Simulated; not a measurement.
## Bands of CsS

```xyz
4
Lattice="-2.6160 3.4960 4.8075 2.6160 -3.4960 4.8075 2.6160 3.4960 -4.8075" Properties=species:S:1:pos:R:3 pbc="T T T"
Cs    0.0000    3.4960    2.7047
Cs    2.6160    0.0000    2.1028
S     0.0000    5.9397    0.0000
S     0.0000    1.0523    0.0000
```

Atoms are numbered in the order listed.

The cell is COD entry 1529661, as deposited and not checked against the literature; nothing was relaxed.

No spin–orbit coupling, which matters for the heavy atoms here.

Theory: DFT, PBE, all-electron LAPW, scalar-relativistic.

Settings: a Γ-centred 6×6×6 k mesh, Fermi–Dirac smearing of 0.01 eV, basis error target 1 meV/atom, no spin polarisation.

Points in fractions of the reciprocal vectors of this cell: Γ (0, 0, 0), X (0.5, 0.5, -0.5), F2 (0.324, 0.676, -0.324), Σ0 (-0.324, 0.324, 0.324), Y0 (0.382, -0.382, 0.382), U0 (0.618, 0.382, -0.382). The path joins them by straight lines in the order Γ–X–F2–Σ0–Γ–Y0–U0–X–Γ; legs that retrace an earlier one aren't tabulated. Energies are in eV from the top of the valence band.

Problem. List the levels at U0 between -20 and 5 eV.

Solution. -13.73, -10.07, -8.64, -8.54, -8.36, -8.32, -8.31, -8.23, -3.80, -2.95, -2.52, -0.39, -0.17, 2.32, 2.93, 3.93, 4.30 (×2).

Problem. List the levels at F2 between -20 and 5 eV.

Solution. -13.75, -9.94, -8.74, -8.52, -8.46, -8.43, -8.35, -8.25, -3.85, -2.64, -2.54, -0.45, -0.30, 2.70, 3.18, 3.55, 4.51, 4.84.

Problem. List the levels at Y0 between -20 and 5 eV.

Solution. -13.73, -10.07, -8.64, -8.54, -8.36, -8.32, -8.31, -8.23, -3.80, -2.95, -2.52, -0.39, -0.17, 2.32, 2.93, 3.93, 4.30 (×2).

Problem. What is the band gap?

Solution. 1.79 eV, indirect from Γ to the line Γ–Y0 (0.382, -0.382, 0.382).

Kohn–Sham gaps of semilocal functionals usually fall short of measured ones.

The run behind this (4 atoms in its input) needed 42 s on one thread (processor not recorded). The program was a development build.
